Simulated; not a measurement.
**Relaxation of Al8P8C**

Level of theory: DFT PBE, scalar-relativistic, plane waves, PAW. (420 eV cutoff, 2×2×2 k-mesh, Gaussian smearing of 0.01 eV, no spin polarisation)

What was changed: C interstitial, charge +0, atoms relaxed at the host's cell.

In a supercell of 17 atoms the defect feels its periodic images, and the cell reads as a metal on the mesh, so a level in the gap can't be told from a carrier in the bands.

Spin polarisation was left out.

Command:

```bash
dft run input.yaml --threads 4 --pin off --max-ram 10240MiB --backend cpu --events-out ev --progress --plain --runs-dir out
```

Input:

```yaml
crystal:
  lattice:
    - [0.0, 5.5073398843, -5.5073398843]
    - [5.5073398843, 5.5073398843, 0.0]
    - [5.5073398843, 0.0, -5.5073398843]
  atoms:
    - { symbol: Al, position: [0.0, 0.0, 0.5] }
    - { symbol: Al, position: [0.0, 0.5, 0.5] }
    - { symbol: Al, position: [0.5, 0.0, 0.5] }
    - { symbol: Al, position: [0.5, 0.5, 0.5] }
    - { symbol: Al, position: [0.0, 0.0, 1.0] }
    - { symbol: Al, position: [0.0, 0.5, 1.0] }
    - { symbol: Al, position: [0.5, 0.0, 1.0] }
    - { symbol: Al, position: [0.5, 0.5, 1.0] }
    - { symbol: P, position: [0.125, 0.125, 0.125] }
    - { symbol: P, position: [0.125, 0.625, 0.125] }
    - { symbol: P, position: [0.625, 0.125, 0.125] }
    - { symbol: P, position: [0.625, 0.625, 0.125] }
    - { symbol: P, position: [0.125, 0.125, 0.625] }
    - { symbol: P, position: [0.125, 0.625, 0.625] }
    - { symbol: P, position: [0.625, 0.125, 0.625] }
    - { symbol: P, position: [0.625, 0.625, 0.625] }
    - { symbol: C, position: [0.875, 0.375, 0.875] }
  host:
    lattice:
      - [0.0, 2.7536699422, 2.7536699422]
      - [2.7536699422, 0.0, 2.7536699422]
      - [2.7536699422, 2.7536699422, 0.0]
    atoms:
      - { symbol: Al, position: [0.0, 0.0, 0.0] }
      - { symbol: P, position: [0.75, 0.75, 0.75] }
basis:
  ecutwfc: 420
  xc_grid: 2
kpoints:
  mp_grid: { grid: [2, 2, 2], shift: [0.0, 0.0, 0.0] }
hamiltonian:
  xc: pbe
scf:
  occupations: { method: gaussian, width: 0.01 }
output:
  forces: true
  stress: false
  eigenvalues: true
  charged_corrections:
    defect_position: [0.875, 0.375, 0.875]
    epsilon: [[10.3826, 0.0, 0.0], [0.0, 10.3826, 0.0], [0.0, 0.0, 10.3826]]
  write_density: true
  write_potential: true
  elf: true
  volumetric_format: npy
relax:
  adjacent_minimum: "off"
  f_tol: 0.025
  max_steps: 45
```

F is the free energy.

Steps:

| step | F − F(1) (eV) | largest force component (eV/Å) |
| --- | --- | --- |
| 1 | 0.0000 | 0.365 |
| 2 | -0.0866 | 0.136 |
| 3 | -0.1040 | 0.018 |
| 4 | -0.1040 | 0.018 |

Relaxed structure:

```xyz
17
Lattice="0.0000 5.5073 -5.5073 5.5073 5.5073 0.0000 5.5073 0.0000 -5.5073" Properties=species:S:1:pos:R:3 pbc="T T T"
Al    2.7552   -0.0016   -2.7521
Al    5.5419    2.7191   -2.7882
Al    2.7552    2.7552   -5.5089
Al    5.5058    5.5058   -5.5089
Al    5.5419    0.0345   -5.4728
Al    8.2265    2.7191   -5.4728
Al    5.5058    2.7552   -8.2594
Al    8.2265    5.5419   -8.2956
P     1.3768    1.3768   -1.4151
P     4.1305    4.1305   -1.3768
P     1.3768    4.0923   -4.1305
P     4.1687    6.8842   -4.1305
P     4.0923    1.3768   -4.1305
P     6.8842    4.1687   -4.1305
P     4.1305    4.1305   -6.8842
P     6.8842    6.8842   -6.8459
C     6.8842    6.8842   -9.6378
```

The run converged. It took 4.9 s on 4 threads of Arm Neoverse V1, with other jobs on the host, peak memory 0.63 GiB.